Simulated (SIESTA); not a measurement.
SrC2:

```xyz
3
Lattice="-2.0572 2.0572 3.3830 2.0572 -2.0572 3.3830 2.0572 2.0572 -3.3830" Properties=species:S:1:pos:R:3 pbc="T T T"
Sr    0.0000    0.0000    0.0000
C     0.0000    0.0000    3.9784
C     0.0000    0.0000    2.7876
```

Base run:

- Program: SIESTA 5.4.2
- Functional: LDA
- Potentials or basis: PseudoDojo 0.4 standard (LDA files)
- Basis: DZP (energy shift 0.003 Ry; two zetas on semicore shells; d shell added on Sr)
- Grid cutoff: 500 Ry
- Energy shift: 0.003 Ry
- k mesh: 9 × 9 × 9
- Occupations: fermi-dirac, width 0.05 eV
- Spin: no spin polarisation

Its results: band gap on the k mesh 1.84 eV, indirect (least direct gap 2.61 eV); pressure 6.8 GPa; largest force 10.055 eV/Å.

The run is repeated on the same cell with these changes: functional from LDA to PBEsol; potentials or basis from PseudoDojo 0.4 standard (LDA files) to PseudoDojo 0.4 standard (PBEsol files). What comes out?

Band gap on the k mesh 1.87 eV, indirect (least direct gap 2.63 eV); pressure 9.5 GPa; largest force 10.784 eV/Å.

Caveats: the basis of atomic orbitals isn't converged, which shifts pressures, moduli and gaps; forces of over 1 eV/Å show positions far from the minimum, so gaps and moduli don't describe the material at rest.

A k mesh can miss the band edges.

Wall times with 3 atoms in the input: PBEsol band structure, 95 s; LDA band structure, 1.8 min. They ran on one thread of Intel Xeon at 2.5 GHz (Skylake/Cascade Lake). Launch command: `siesta SrC2.fdf > SrC2.out 2>&1`. The times give a sense of scale, and aren't a controlled comparison. The hosts were shared with other jobs, which can slow a run.
